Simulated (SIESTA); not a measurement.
**LaTiO3: energy against volume and a worked fit**

```cif
data_structure
_symmetry_space_group_name_H-M 'Pm-3m'
_symmetry_Int_Tables_number 221
_cell_length_a 3.9200
_cell_length_b 3.9200
_cell_length_c 3.9200
_cell_angle_alpha 90.000
_cell_angle_beta 90.000
_cell_angle_gamma 90.000
_cell_volume 60.24
loop_
_atom_site_label
_atom_site_type_symbol
_atom_site_symmetry_multiplicity
_atom_site_Wyckoff_symbol
_atom_site_fract_x
_atom_site_fract_y
_atom_site_fract_z
_atom_site_occupancy
La1 La 1 a 0.00000 0.00000 0.00000 1
Ti1 Ti 1 b 0.50000 0.50000 0.50000 1
O1 O 3 c 0.50000 0.00000 0.50000 1
```

Measurements of this composition are mostly on another form, of space group No. 62.

The cell was scaled at fixed shape and fractions and run with SIESTA, files PseudoDojo sr-pbesol-0.4.1-standard, DZP (energy shift 0.003 Ry; two zetas on semicore shells); PBEsol, k mesh 7 × 7 × 7 on the cell of 5 atoms, fermi-dirac occupations of 0.05 eV, no spin polarisation, no spin-orbit coupling. Energies are those that the program minimises, any entropy of the smearing included. For a metal such a mesh isn't converged to the digits shown.

```tsv
V (Å³/atom)	energy over the lowest row (meV/atom)
11.3244	39.54
11.5654	18.90
11.8063	6.00
12.0473	0.00
12.2882	?
12.5291	6.35
12.7701	17.45
```

Q: Fit the third-order Birch-Murnaghan form, give V0, B0 and B′, and predict the energy left open.

A: With y = (V0/V)^(2/3), E = E0 + (9 V0 B0/16) [(y - 1)³ B′ + (y - 1)² (6 - 4y)]. Least squares through the rows shown give V0 = 12.1538 Å³/atom, E0 = -0.57 meV, B0 = 201.2 GPa (1 eV/Å³ = 160.218 GPa) and B′ = 4.15, with a largest miss of 0.02 meV. At V = 12.2882 the form with these constants gives 0.35 meV; the run gave 0.38 meV an atom.

Run time: the PBEsol equation of state behind this (5 atoms in its input) took 16 min on one thread of Arm Neoverse V2. The host was shared with other jobs.
